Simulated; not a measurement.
Here are 6 structures of CdGeAs2, each relaxed with r2SCAN (a plane-wave code). Computed values for non-magnetic cells; some structures come from databases, others from prototypes and may be hypothetical.

P3m1 ordering on wurtzite (4 atoms):
```
Cd Ge As
1.0
     4.15371    0.00000    0.00000
    -2.07686    3.59722    0.00000
     0.00000    0.00000    6.92990
Cd Ge As
1 1 2
Cartesian
  0.0000 2.3981 -0.0719
  2.0769 1.1991 3.6007
  0.0000 2.3981 2.6251
  2.0769 1.1991 5.9735
```

R3m ordering on zincblende (4 atoms):
```
Cd Ge As
1.0
     2.09315    1.20848    6.85068
    -2.09315    1.20848    6.85068
     0.00000   -2.41697    6.85068
Cd Ge As
1 1 2
Direct
  0.00444 0.00444 0.00444
  0.49380 0.49380 0.49380
  0.37841 0.37841 0.37841
  0.87335 0.87335 0.87335
```

R3m ordering on zincblende (8 atoms):
```
Cd Ge As
1.0
     2.11716    1.22234   13.57379
    -2.11716    1.22234   13.57379
     0.00000   -2.44468   13.57379
Cd Ge As
2 2 4
Direct
  0.99771 0.99771 0.99771
  0.24759 0.24759 0.24759
  0.50129 0.50129 0.50129
  0.75310 0.75310 0.75310
  0.31160 0.31160 0.31160
  0.55898 0.55898 0.55898
  0.81387 0.81387 0.81387
  0.06586 0.06586 0.06586
```

P-4m2 ordering on zincblende (4 atoms):
```
Cd As Ge
1.0
     4.07637    0.00000    0.00000
     0.00000    4.07637    0.00000
     0.00000    0.00000    6.11832
Cd As Ge
1 2 1
Direct
  0.00000 0.00000 0.00000
  0.00000 0.50000 0.26723
  0.50000 0.00000 0.73277
  0.50000 0.50000 0.50000
```

I-42d ordering on zincblende (8 atoms):
```
Cd As Ge
1.0
    -2.99007    2.99007    5.65204
     2.99007   -2.99007    5.65204
     2.99007    2.99007   -5.65204
Cd As Ge
2 4 2
Direct
  0.00000 0.00000 0.00000
  0.75000 0.25000 0.50000
  0.37500 0.40366 0.52866
  0.15366 0.62500 0.02866
  0.87500 0.84634 0.47134
  0.59634 0.12500 0.97134
  0.50000 0.50000 0.00000
  0.25000 0.75000 0.50000
```

Pmn2_1 ordering on zincblende (8 atoms):
```
Cd As Ge
1.0
     4.16254    0.00000    0.00000
     0.00000    8.37120    0.00000
     0.00000    0.00000    5.89991
Cd As Ge
2 4 2
Cartesian
  0.0000 5.2570 -0.0963
  2.0813 3.1142 2.8537
  2.0813 5.3352 4.2578
  0.0000 3.0360 1.3078
  2.0813 0.9974 4.5606
  0.0000 7.3738 1.6106
  0.0000 0.9775 0.1278
  2.0813 7.3937 3.0777
```

**Question.** Which is lowest in energy with r2SCAN, and by how much?

**Answer.** Among these cells the lowest with r2SCAN is I-42d ordering on zincblende (8 atoms), 67 meV an atom below the next, Pmn2_1 ordering on zincblende (8 atoms). Other structures, not computed here, could lie lower. In meV an atom: I-42d ordering on zincblende (8 atoms), 0; Pmn2_1 ordering on zincblende (8 atoms), 67; P-4m2 ordering on zincblende (4 atoms), 72; R3m ordering on zincblende (4 atoms), 130; P3m1 ordering on wurtzite (4 atoms), 149; R3m ordering on zincblende (8 atoms), 213.

**Question.** Does the order change among the functionals that relaxed these cells?

**Answer.** Not for the lowest cell. PBE agrees on the lowest cell. PBE: P3m1 ordering on wurtzite (4 atoms) 124, R3m ordering on zincblende (4 atoms) 104, R3m ordering on zincblende (8 atoms) 169, P-4m2 ordering on zincblende (4 atoms) 63, I-42d ordering on zincblende (8 atoms) 0, Pmn2_1 ordering on zincblende (8 atoms) 54 meV an atom.

**Question.** What gaps does r2SCAN give on these cells?

**Answer.** P3m1 ordering on wurtzite (4 atoms): none (overlap 0.52); R3m ordering on zincblende (4 atoms): none (overlap 0.58); R3m ordering on zincblende (8 atoms): none (overlap 0.33); P-4m2 ordering on zincblende (4 atoms): none (overlap 0.31); I-42d ordering on zincblende (8 atoms): 0.10 d (Γ); Pmn2_1 ordering on zincblende (8 atoms): none (overlap 0.19) (eV; d direct, i indirect).

**Question.** What gaps does PBE give on these cells?

**Answer.** P3m1 ordering on wurtzite (4 atoms): none (overlap 0.63); R3m ordering on zincblende (4 atoms): none (overlap 0.71); R3m ordering on zincblende (8 atoms): none (overlap 0.39); P-4m2 ordering on zincblende (4 atoms): none (overlap 0.45); I-42d ordering on zincblende (8 atoms): 0.05 i (S₀–Γ (0.90) → Γ); Pmn2_1 ordering on zincblende (8 atoms): none (overlap 0.28) (eV; d direct, i indirect).

The runs are scalar-relativistic, without spin-orbit coupling.

Where bands overlap the cell is a metal at that level, and these k meshes limit energies, forces and stress.

Where an edge lies off the special points, it is a point of the mesh or the k point where a search put PBE's edge or least direct gap, reused for the other functionals, whose own edges may lie a little apart.

Wall times with 4 to 8 atoms in the input: r2SCAN single point (6 runs), 6.5 to 89 s each; PBE band structure (7 runs), 5.5 to 58 s each; PBE relaxation (7 runs), 20 to 97 s each; r2SCAN relaxation (7 runs), 26 s to 3.3 min each. They ran on 2 threads of AMD EPYC 7R13 (Zen 3) or Intel Xeon at 2.5 GHz (Skylake/Cascade Lake), where recorded. Launch command of the longest: `dft run input.yaml --threads 2 --pin off --max-ram 29491MiB --backend cpu --events-out ev --progress --plain --runs-dir out`. The times give a sense of scale, and aren't a controlled comparison. Some hosts were shared with other jobs. The program was a development build.
